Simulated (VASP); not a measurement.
# TiSi (Cmmm) in VASP: a series of runs, part 2 of 2

VASP 6.6.1. Earlier steps stand in the parts before.

## 3. Single point, PBEsol (strained and moved within a subgroup)

Contents of INCAR:

```
SYSTEM = TiSi
ALGO     = Fast           ! electronic algorithm
EDIFF    = 1E-6           ! SCF threshold, eV
ENCUT    = 520            ! plane-wave cutoff, eV
GGA      = PS             ! functional
ISIF     = 2              ! what is computed and relaxed
ISMEAR   = 0              ! smearing method
LASPH    = .True.         ! aspherical terms in the spheres
LCHARG   = .False.        ! write CHGCAR
LREAL    = .False.        ! projectors in reciprocal space
LWAVE    = .False.        ! write WAVECAR
NBANDS   = 15             ! bands
NELM     = 100            ! most SCF steps
PREC     = Accurate       ! precision mode
SIGMA    = 0.1            ! smearing width, eV
```

Contents of KPOINTS:

```
k-points
0
Gamma
  12 12 10
  0 0 0
```

Contents of POSCAR:

```
TiSi
1.0
    1.9700627619     -2.1563765192      0.1270574400
    1.9700627619      2.1563765192     -0.1270574400
    0.0000000000     -0.2282360400      3.7956794632
Ti Si
1 1
Direct
    0.5297043299      0.4702956701      0.0214748055
   -0.0297043299      0.0297043299      0.4785251945
```

Potentials or basis: VASP PAW PBE potentials, release 64 (Ti_sv, Si).

Started as:

```sh
$ cat potpaw_PBE.64/Ti_sv/POTCAR potpaw_PBE.64/Si/POTCAR > POTCAR
$ mpirun -np 1 vasp_std > vasp.out
```

OUTCAR:

```text
SYSTEM = TiSi
   EDIFF = 1E-6
   ENCUT = 520
   GGA = PS
   ISIF = 2
   ISMEAR = 0
   LASPH = .True.
   LREAL = .False.
   NELM = 100
   PREC = Accurate

 ion  position               nearest neighbor table
   1  0.530  0.470  0.021-   2 2.62   2 2.62   2 2.64   2 2.73   2 2.80   2 2.89   2 2.89
   2  0.970  0.030  0.479-   1 2.62   1 2.62   1 2.64   1 2.73   1 2.80   1 2.89   1 2.89

  LATTYP: Found a base centered monoclinic cell.
 ALAT       =     4.3202329963
 B/A-ratio  =     0.9120169044
 C/A-ratio  =     0.8801690202
 COS(beta)  =    -0.1186318175

  Lattice vectors:

 A1 = (   1.9700627619,   2.1563765192,  -0.1270574400)
 A2 = (  -1.9700627619,   2.1563765192,  -0.1270574400)
 A3 = (   0.0000000000,  -0.2282360400,   3.7956794632)

Analysis of symmetry for initial positions (statically):
=====================================================================
 Subroutine PRICEL returns:
 Original cell was already a primitive cell.

 Routine SETGRP: Setting up the symmetry group for a
 base centered monoclinic supercell.

 Subroutine GETGRP returns: Found  2 space group operations
 (whereof  2 operations were pure point group operations)
 out of a pool of  4 trial point group operations.

The static configuration has the point symmetry C_1h.
[... 173 lines left out ...]
      1     -47.7905      2.00000
      2     -24.2616      2.00000
      3     -23.9774      2.00000
      4     -23.8827      2.00000
      5      -2.1674      2.00000
      6       6.6375      2.00000
      7       7.7306      2.00000
      8       8.1144      2.00000
      9      10.2251      0.00000
     10      10.6690      0.00000
     11      11.4215      0.00000
     12      13.4630      0.00000
     13      13.7658      0.00000
     14      15.0670      0.00000
[... 401 lines left out ...]
      2     -24.2564      2.00000
      3     -24.2121      2.00000
      4     -23.9844      2.00000
      5       0.8786      2.00000
      6       4.3976      2.00000
      7       6.9756      2.00000
      8       8.5459      2.00000
      9       9.0181      0.04999
     10       9.9083      0.00000
     11      12.0629      0.00000
     12      13.2905      0.00000
     13      14.1752      0.00000
     14      15.4424      0.00000
     15      16.9220      0.00000

 [... further k-points ...]
[... 5 lines left out ...]
  --------------------------------------------------------------------------------------
  -------------------------------------------------------------------------------------
  Total       -3.2113249     -1.5242160     -1.6178187      0.0000000      0.0685501      0.0000000
  in kB     -160.1076497    -75.9931339    -80.6599009      0.0000000      3.4177163      0.0000000
  external PRESSURE =    -105.5868948 kB  Pullay stress =       0.0000000 kB

 VOLUME and BASIS-vectors are now :
 -----------------------------------------------------------------------------
  energy-cutoff  :      520.00
  volume of cell :       32.14
      direct lattice vectors                 reciprocal lattice vectors
     1.970062762 -2.156376519  0.127057440     0.253799021 -0.232694889 -0.013992056
     1.970062762  2.156376519 -0.127057440     0.253799021  0.232694889  0.013992056
     0.000000000 -0.228236040  3.795679463     0.000000000  0.015578564  0.264394188

 POSITION                                       TOTAL-FORCE (eV/Angst)
 -----------------------------------------------------------------------------------
      1.97006     -0.13301      0.08906         0.000000      0.188743     -0.652259
      1.97006     -2.13749      1.93584         0.000000     -0.188743      0.652259
 -----------------------------------------------------------------------------------
    total drift:                               -0.000000      0.001163     -0.000445

  FREE ENERGIE OF THE ION-ELECTRON SYSTEM (eV)
  ---------------------------------------------------
  free  energy   TOTEN  =       -15.0446152585 eV

  energy  without entropy=      -15.0410744015  energy(sigma->0) =      -15.04284483
```

stdout:

```text
POSCAR found type information on POSCAR TiSi
 POSCAR found :  2 types and       2 ions
 scaLAPACK will be used
 -----------------------------------------------------------------------------
|                                                                             |
|                                                                             |
|     You enforced a specific xc type in the INCAR file but a different       |
|     I HOPE YOU KNOW WHAT YOU ARE DOING!                                     |
|                                                                             |
 -----------------------------------------------------------------------------

 LDA part: xc-table for (Slater+PW92), standard interpolation
 POSCAR, INCAR and KPOINTS ok, starting setup
 FFT: planning ... GRIDC
 FFT: planning ... GRID_SOFT
 FFT: planning ... GRID
 WAVECAR not read
 entering main loop
WARNING in EDDRMM: call to ZHEGV failed, returncode =   8  4     13
WARNING in EDDRMM: call to ZHEGV failed, returncode =   8  4     15
WARNING in EDDRMM: call to ZHEGV failed, returncode =   6  3     12
WARNING in EDDRMM: call to ZHEGV failed, returncode =   8  4      6
WARNING in EDDRMM: call to ZHEGV failed, returncode =   8  4      5
WARNING in EDDRMM: call to ZHEGV failed, returncode =   6  3      6
WARNING in EDDRMM: call to ZHEGV failed, returncode =   6  3      7
WARNING in EDDRMM: call to ZHEGV failed, returncode =   6  3     10
WARNING in EDDRMM: call to ZHEGV failed, returncode =   8  4     15
WARNING in EDDRMM: call to ZHEGV failed, returncode =   8  4      5
```

Run time: 3.9 min. Hardware: 1 thread of Intel Xeon Platinum 8488C (Sapphire Rapids), shared host; peak memory 0.3 GiB.

What came out:

```
Free energy            : -15.0446 eV
Pressure               : -10.6 GPa
Largest force          : 0.679 eV/Å
Band gap on the k mesh : none (metal or under the smearing width)
```

Forces in eV/Å, atoms in the order of the input:
```
Ti   0.000  0.189 -0.652
Si   0.000 -0.189  0.652
```

Levels at points of the mesh, in eV from the Fermi level:
| k point | band 6 | band 7 | band 8 | band 9 | band 10 | band 11 |
| --- | --- | --- | --- | --- | --- | --- |
| (0.00, 0.00, 0.00) | -2.24 | -1.15 | -0.77 | 1.35 | 1.79 | 2.54 |
| (0.50, 0.00, 0.00) | -5.83 | -2.28 | -0.57 | 1.03 | 1.89 | 3.60 |
| (0.50, 0.50, 0.00) | -3.40 | -2.21 | -1.10 | -0.59 | -0.10 | 2.44 |
| (0.00, 0.00, 0.50) | -6.04 | -0.89 | 0.53 | 0.58 | 1.29 | 2.58 |
| (0.50, 0.00, 0.50) | -4.41 | -2.58 | -1.47 | 1.19 | 1.36 | 1.68 |
| (0.50, 0.50, 0.50) | -3.70 | -3.53 | -2.93 | 1.78 | 2.13 | 3.14 |

Caveat: the PAW data sets were made with another functional, which shifts forces and pressure a little.
